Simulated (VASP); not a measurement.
Write the native input for VASP 6.6.1 that does the following.

```yaml
Task: relaxation of the atoms
Functional: RPBE
Dispersion: D3
Potentials_or_basis: VASP PAW PBE potentials, release 64 (S, Be_sv)
Cutoff: 520 eV
k_mesh: 9 × 9 × 9
Occupations: gaussian, width 0.05 eV
Spin: no spin polarisation
Further_INCAR_settings: ALGO = Normal; EDIFF = 1e-06; IBRION = 2; EDIFFG = -0.005; NSW = 60
```

The structure of BeS lies in POSCAR:

```
BeS
1.0
    0.0000000000      2.4250000000      2.4250000000
    2.4250000000      0.0000000000      2.4250000000
    2.4250000000      2.4250000000      0.0000000000
S Be
1 1
Selective dynamics
Direct
    0.7546250000      0.7595160000      0.7327580000  F F F
   -0.0024890000     -0.0094740000      0.0016710000  T T T
```

The cell isn't the ideal one: atoms moved at random, drawn with an rms of 0.05 Å.

The input as run:

INCAR

```
ALGO = Normal
EDIFF = 1E-6
EDIFFG = -0.005
ENCUT = 520
GGA = RP
IBRION = 2
ISIF = 2
ISMEAR = 0
IVDW = 11
LASPH = T
LCHARG = F
LREAL = F
LWAVE = F
NELM = 60
NSW = 60
PREC = Accurate
SIGMA = 0.05
```

KPOINTS

```
k-points
0
Gamma
  9 9 9
```

Potentials or basis: VASP PAW PBE potentials, release 64 (S, Be_sv).

Launch:

```bash
$ cat potpaw_PBE.64/S/POTCAR potpaw_PBE.64/Be_sv/POTCAR > POTCAR
$ mpirun -np 1 vasp_std > vasp.out
```

Results of the run:

```
Energy gained by relaxing  : 10.3 meV/atom
Ionic steps                : 6
Pressure after relaxing    : -0.7 GPa
Band gap on the k mesh     : 3.31 eV, indirect (least direct gap 5.72 eV)
Dispersion energy per atom : -0.363 eV
```

Caveat: the PAW data sets were made with another functional, which shifts forces and pressure a little; an odd mesh through Γ misses points on the zone boundary, where band edges often lie.

Wall time 2.4 min on 1 thread of Intel(R) Xeon(R) Platinum 8559C (Emerald Rapids) (shared host), peak memory 0.24 GiB.
